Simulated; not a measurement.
Geometry optimisation: input, command and trajectory.

```yaml
crystal:
  lattice:
    - [4.637148376, 0.0, 0.0]
    - [-2.318574188, 4.0158882947, 0.0]
    - [0.0, 0.0, 22.8018318208]
  atoms:
    - { symbol: Cd, position: [0.3333333333, 0.6666666667, 7.34929e-05] }
    - { symbol: Cd, position: [0.6666666667, 0.3333333333, 0.1667401596] }
    - { symbol: Te, position: [0.3333333333, 0.6666666667, 0.1249265071] }
    - { symbol: Te, position: [0.6666666667, 0.3333333333, 0.2915931737] }
    - { symbol: Cd, position: [0.3333333333, 0.6666666667, 0.3334068263] }
    - { symbol: Mg, position: [0.6666666667, 0.3333333333, 0.5000734929] }
    - { symbol: Te, position: [0.3333333333, 0.6666666667, 0.4582598404] }
    - { symbol: Te, position: [0.6666666667, 0.3333333333, 0.6249265071] }
    - { symbol: Mg, position: [0.3333333333, 0.6666666667, 0.6667401596] }
    - { symbol: Mg, position: [0.6666666667, 0.3333333333, 0.8334068263] }
    - { symbol: Te, position: [0.3333333333, 0.6666666667, 0.7915931737] }
    - { symbol: Te, position: [0.6666666667, 0.3333333333, 0.9582598404] }
basis:
  ecutwfc: 420
kpoints:
  mp_grid: { grid: [6, 6, 2] }
hamiltonian:
  xc: pbe
scf:
  occupations: { method: gaussian, width: 0.02 }
output:
  forces: true
  stress: true
  eigenvalues: true
  populations: true
relax:
  adjacent_minimum: "off"
  f_tol: 0.01
  max_steps: 45
  cell: { stress_tol: 0.05 }
```

```bash
dft run input.yaml --threads 2 --pin off --max-ram 5120MiB --backend cpu --events-out ev --progress --plain --runs-dir out
```

All numbers below come from DFT PBE, scalar-relativistic, plane waves, PAW.

Of 4 frames 4 are shown, positions in Å and forces in eV/Å; the SCF threshold varies from step to step. Steps run on the plane waves of an earlier cell, with a Pulay correction in the pressure. The basis is chosen afresh for the last frame, the zero of the energies, and can be on the way; energy and pressure step there, also at an unchanged geometry.

```xyz
12
Lattice="4.6371 0.0000 0.0000 -2.3186 4.0159 0.0000 0.0000 0.0000 22.8018" Properties=species:S:1:pos:R:3:forces:R:3 pbc="T T T" step=1 free_energy_over_end_meV_per_atom=1.88 pressure_GPa=0.05
Cd    0.0000    2.6773    0.0017    0.0000    0.0000    0.0150
Cd    2.3186    1.3386    3.8020    0.0000    0.0000   -0.0040
Te    0.0000    2.6773    2.8486    0.0000    0.0000   -0.0010
Te    2.3186    1.3386    6.6489    0.0000    0.0000   -0.0030
Cd    0.0000    2.6773    7.6023    0.0000    0.0000    0.0140
Mg    2.3186    1.3386   11.4026    0.0000    0.0000   -0.0310
Te    0.0000    2.6773   10.4492    0.0000    0.0000    0.2320
Te    2.3186    1.3386   14.2495    0.0000    0.0000    0.0150
Mg    0.0000    2.6773   15.2029    0.0000    0.0000   -0.0110
Mg    2.3186    1.3386   19.0032    0.0000    0.0000   -0.0380
Te    0.0000    2.6773   18.0498    0.0000    0.0000    0.0160
Te    2.3186    1.3386   21.8501    0.0000    0.0000   -0.2050
12
Lattice="4.6461 0.0000 0.0000 -2.3230 4.0236 0.0000 0.0000 0.0000 22.7665" Properties=species:S:1:pos:R:3:forces:R:3 pbc="T T T" step=2 free_energy_over_end_meV_per_atom=1.67 pressure_GPa=-0.11
Cd    0.0000    2.6824   -0.0914    0.0000    0.0000   -0.0430
Cd    2.3230    1.3412    3.8101    0.0000    0.0000   -0.0160
Te    0.0000    2.6824    2.7984    0.0000    0.0000   -0.0020
Te    2.3230    1.3412    6.7001    0.0000    0.0000    0.0400
Cd    0.0000    2.6824    7.7275    0.0000    0.0000   -0.0080
Mg    2.3230    1.3412   11.4714    0.0000    0.0000    0.0240
Te    0.0000    2.6824   10.6264    0.0000    0.0000   -0.2280
Te    2.3230    1.3412   14.2802    0.0000    0.0000    0.0090
Mg    0.0000    2.6824   15.1569    0.0000    0.0000    0.0060
Mg    2.3230    1.3412   18.8280    0.0000    0.0000   -0.0090
Te    0.0000    2.6824   17.9658    0.0000    0.0000   -0.0180
Te    2.3230    1.3412   21.6336    0.0000    0.0000    0.2470
12
Lattice="4.6451 0.0000 0.0000 -2.3225 4.0227 0.0000 0.0000 0.0000 22.7344" Properties=species:S:1:pos:R:3:forces:R:3 pbc="T T T" step=3 free_energy_over_end_meV_per_atom=0.00 pressure_GPa=-0.02
Cd    0.0000    2.6818   -0.0525    0.0000    0.0000   -0.0020
Cd    2.3225    1.3409    3.7958    0.0000    0.0000   -0.0010
Te    0.0000    2.6818    2.8159    0.0000    0.0000    0.0020
Te    2.3225    1.3409    6.6670    0.0000    0.0000   -0.0010
Cd    0.0000    2.6818    7.6520    0.0000    0.0000    0.0030
Mg    2.3225    1.3409   11.4139    0.0000    0.0000    0.0050
Te    0.0000    2.6818   10.5228    0.0000    0.0000   -0.0070
Te    2.3225    1.3409   14.2401    0.0000    0.0000   -0.0040
Mg    0.0000    2.6818   15.1434    0.0000    0.0000    0.0030
Mg    2.3225    1.3409   18.8649    0.0000    0.0000   -0.0010
Te    0.0000    2.6818   17.9674    0.0000    0.0000   -0.0040
Te    2.3225    1.3409   21.6924    0.0000    0.0000    0.0050
12
Lattice="4.6451 0.0000 0.0000 -2.3225 4.0227 0.0000 0.0000 0.0000 22.7344" Properties=species:S:1:pos:R:3:forces:R:3 pbc="T T T" step=4 free_energy_over_end_meV_per_atom=0.00 pressure_GPa=-0.02
Cd    0.0000    2.6818   -0.0525    0.0000    0.0000   -0.0010
Cd    2.3225    1.3409    3.7958    0.0000    0.0000   -0.0010
Te    0.0000    2.6818    2.8159    0.0000    0.0000    0.0020
Te    2.3225    1.3409    6.6670    0.0000    0.0000   -0.0010
Cd    0.0000    2.6818    7.6520    0.0000    0.0000    0.0030
Mg    2.3225    1.3409   11.4139    0.0000    0.0000    0.0050
Te    0.0000    2.6818   10.5228    0.0000    0.0000   -0.0070
Te    2.3225    1.3409   14.2401    0.0000    0.0000   -0.0040
Mg    0.0000    2.6818   15.1434    0.0000    0.0000    0.0040
Mg    2.3225    1.3409   18.8649    0.0000    0.0000   -0.0010
Te    0.0000    2.6818   17.9674    0.0000    0.0000   -0.0040
Te    2.3225    1.3409   21.6924    0.0000    0.0000    0.0050
```

The run took 3.2 min on 2 threads of Arm Neoverse V1, with other jobs on the host, peak memory 1.1 GiB.